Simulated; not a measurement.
Relaxed bulk ZrCl$_{2}$:

```
Zr Cl
1.0
     1.70248    0.98293    6.73302
    -1.70248    0.98293    6.73302
     0.00000   -1.96586    6.73302
Zr Cl
1 2
Direct
  0.99989 0.99989 0.99989
  0.58185 0.58185 0.58185
  0.75126 0.75126 0.75126
```

Miller indices refer to the conventional cell of R3m (No. 160), a = 3.405 Å, b = 3.405 Å, c = 20.199 Å, α = 90.00°, β = 90.00°, γ = 120.00°. The bulk's gap is 1.05 eV.

Consider the (001) slab of 6 planes, 10.2 Å thick with 15 Å of vacuum as cut; outer planes Cl (top) and Cl (bottom), all atoms relaxed.

Level of theory: DFT r2SCAN, scalar-relativistic, plane waves, PAW. Settings: cutoff 500 eV, Γ-centred mesh 9×9×1 on the computed 6-atom cell, Gaussian smearing of 0.05 eV; no spin polarisation. The cell repeats along c with a dipole correction in the vacuum.

The surface energy is small: either the cut is weakly bound (this functional has no dispersion correction), or the bulk reference is not the lowest structure.

Q: Give the surface energy (mean of both faces).

A: 0.03 J/m².

Q: Predict the gap of the slab on the mesh.

A: 1.12 eV.

Q: The top two planes lie 1.711 Å apart in the bulk. How does relaxation change this?

A: The spacing becomes 1.711 Å (0.0 %).

An odd mesh misses points on the zone edge, so a gap read on it can be too wide.

Wall times, where recorded: r2SCAN single point (2 runs, 3 to 6 atoms), 27 to 58 s each; r2SCAN relaxation (6 atoms), 50 s; r2SCAN cell relaxation (3 atoms), 2.5 min. They ran on one thread (processor not recorded). Each time covers all that its run computed. The program was a development build.
